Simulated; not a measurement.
Input of a run:

input.yaml

```yaml
crystal:
  lattice:
    - [2.512075, -1.533597, 0.0]
    - [2.512075, 1.533597, 0.0]
    - [-1.552908, 0.0, 4.803229]
  atoms:
    - { symbol: V, position: [0.0, 0.0, 0.0], spin: 2.0 }
    - { symbol: O, position: [0.261671, 0.261671, 0.79892] }
    - { symbol: O, position: [0.738329, 0.738329, 0.20108] }
hamiltonian:
  xc: pbe
  pseudopotentials: { kind: paw }
magnetization:
  spin_polarized: true
kpoints:
  mp_grid: { grid: [10, 10, 6] }
scf:
  occupations: { method: fermi_dirac, width: 0.05 }
output:
  forces: true
  stress: true
relax:
  f_tol: 0.01
  max_steps: 40
  cell: { stress_tol: 0.05 }
```

Potentials or basis: built-in PAW.

Launch:

```sh
$ dft run input.yaml --threads 2 --pin off --max-ram 5632MiB --backend cpu --events-out ev --progress --plain --runs-dir out
```

Question: Predict the absolute moment.

Answer: 1.10 μB per cell.

Question: Estimate the relaxed cell.

Answer: a = 2.885 Å, b = 2.885 Å, c = 5.672 Å, α = 104.38°, β = 104.38°, γ = 60.00°.

Question: What does it give for the site moments?

Answer: V +0.79; O -0.01 μB.

Question: Predict the relaxed volume.

Answer: 13.05 Å³/atom.

Final structure:
```xyz
3
Lattice="2.4981 -1.4423 -0.0201 2.4981 1.4423 -0.0201 -1.5827 0.0000 5.4467" Properties=species:S:1:pos:R:3 pbc="T T T"
V     0.0000    0.0000    0.0000
O     0.0746    0.0000    4.4376
O     3.3388    0.0000    0.9688
```

Caveat: the pressure holds a Pulay correction of +0.7 GPa for the finite cutoff.

Time and hardware: the PBE cell relaxation behind this (3 atoms in its input) took 3.5 min (wall time) on 2 threads of Arm Neoverse V1, with a peak memory of 0.47 GiB. The host was shared with other jobs. The program was a development build.
